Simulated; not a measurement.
Sn:

```
CELL_PARAMETERS angstrom
-2.94014 2.94014 1.59930
2.94014 -2.94014 1.59930
2.94014 2.94014 -1.59930
ATOMIC_POSITIONS crystal
Sn 0.00000 0.00000 0.00000
Sn 0.75000 0.25000 0.50000
```

Program: an electronic-structure code. Alike in all runs: cell as given; cutoff (eV) 208; basis error allowed 0.001 eV/atom.

Order these runs on this cell by their pressure, lowest first.
A. level BLYP; potentials or basis all-electron LAPW, scalar-relativistic; spin off; k mesh 9 × 9 × 9; smearing fermi-dirac 0.05 eV
B. level PBE; potentials or basis all-electron LAPW, scalar-relativistic; spin off; k mesh 9 × 9 × 9; smearing gaussian 0.011 eV
C. level r2SCAN; potentials or basis all-electron LAPW, scalar-relativistic; spin off; k mesh 9 × 9 × 9; smearing fermi-dirac 0.05 eV
D. level PBEsol; potentials or basis all-electron LAPW, relativistic spinors; spin SOC, no magnetisation; k mesh 7 × 7 × 7; smearing fermi-dirac 0.05 eV
E. level RPBE-LYP; potentials or basis all-electron LAPW, inner shells corrected to Dirac's equation; spin collinear, ferromagnetic start; k mesh 9 × 9 × 9; smearing fermi-dirac 0.1 eV

D (-1.6 GPa), C (-0.1 GPa), B (1.4 GPa), A (5.7 GPa), E (7.4 GPa).

Caveats: the k mesh is thin for a metal, which can move the energy by tens of meV per atom (some runs).

Not every run made on this cell is shown here.

Cost: 5 timed runs behind this (inputs of 2 atoms) took 24 s to 2.4 min of wall time each (median 29 s), on one thread of various AMD EPYC, Arm Neoverse and Intel Xeon processors. For example: r2SCAN band structure, 24 s; PBEsol band structure with spin-orbit coupling, 2.4 min. The times give a sense of scale, and aren't a controlled comparison. The hosts were shared, so the times are rough. The program was a development build.
